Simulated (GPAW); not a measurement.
Set up this calculation in GPAW 26.7.0, as an ASE script.

```yaml
Task: equation of state
Functional: mBEEF
Potentials_or_basis: GPAW PAW data sets (gpaw-data 1.2.1)
Cutoff: 600 eV
Basis: pw
k_mesh: 6 × 6 × 6
Occupations: fermi-dirac, width 0.05 eV
Spin: no spin polarisation
Maxiter: 150
Eos_scales: "[0.94, 0.96, 0.98, 1.0, 1.02, 1.04, 1.06]"
```

Crystal: PbSe (Clausthalite).

```
Pb Se
1.0
     0.00000    3.06065    3.06065
     3.06065    0.00000    3.06065
     3.06065    3.06065    0.00000
Pb Se
1 1
Direct
  0.00000 0.00000 0.00000
  0.50000 0.50000 0.50000
```

The input as run:

run.py

```python
from ase import Atoms
from ase.eos import EquationOfState
from ase.io import Trajectory
from ase.units import GPa
from gpaw import GPAW, PW

atoms = Atoms(['Pb', 'Se'],
              cell=[[0.0, 3.06065, 3.06065],
                    [3.06065, 0.0, 3.06065],
                    [3.06065, 3.06065, 0.0]],
              scaled_positions=[[0.0, 0.0, 0.0],
                                [0.5, 0.5, 0.5]],
              pbc=True)

traj = Trajectory('eos.traj', 'w')
volumes, energies = [], []
for x in [0.94, 0.96, 0.98, 1.0, 1.02, 1.04, 1.06]:
    a = atoms.copy()
    a.set_cell(atoms.cell * x**(1 / 3), scale_atoms=True)
    calc = GPAW(mode=PW(600),
                xc='mBEEF',
                kpts={'size': (6, 6, 6), 'gamma': True},
                occupations={'name': 'fermi-dirac', 'width': 0.05},
                nbands=19,
                convergence={'density': 1e-05, 'energy': 1e-05},
                maxiter=150,
                txt=f'eos-{x:.2f}.txt')
    a.calc = calc
    energies.append(a.get_potential_energy(force_consistent=True))
    volumes.append(a.get_volume())
    p = -a.get_stress()[:3].mean() / GPa
    calc.write(f'eos-{x:.2f}.gpw')
    traj.write(a)
    print(f'{x:.2f} {volumes[-1]:10.4f} A^3 {energies[-1]:14.6f} eV {p:9.3f} GPa', flush=True)

v0, e0, B = EquationOfState(volumes, energies, eos='birchmurnaghan').fit()
print(f'V0 = {v0:.4f} A^3, E0 = {e0:.6f} eV, B0 = {B / GPa:.2f} GPa')
```

Potentials or basis: GPAW PAW data sets (gpaw-data 1.2.1), pw.

The run is started by

```bash
$ OMP_NUM_THREADS=1 python run.py
```

It gave:

- Equilibrium volume: 29.34 Å³/atom (rough: see the caveat)
- Bulk modulus: 48 GPa (rough)

Caveat: the PAW data sets were made with another functional, which shifts forces and pressure a little.

It took 6.8 min on 1 thread of Arm Neoverse V1, on a shared host, peak memory 0.96 GiB.
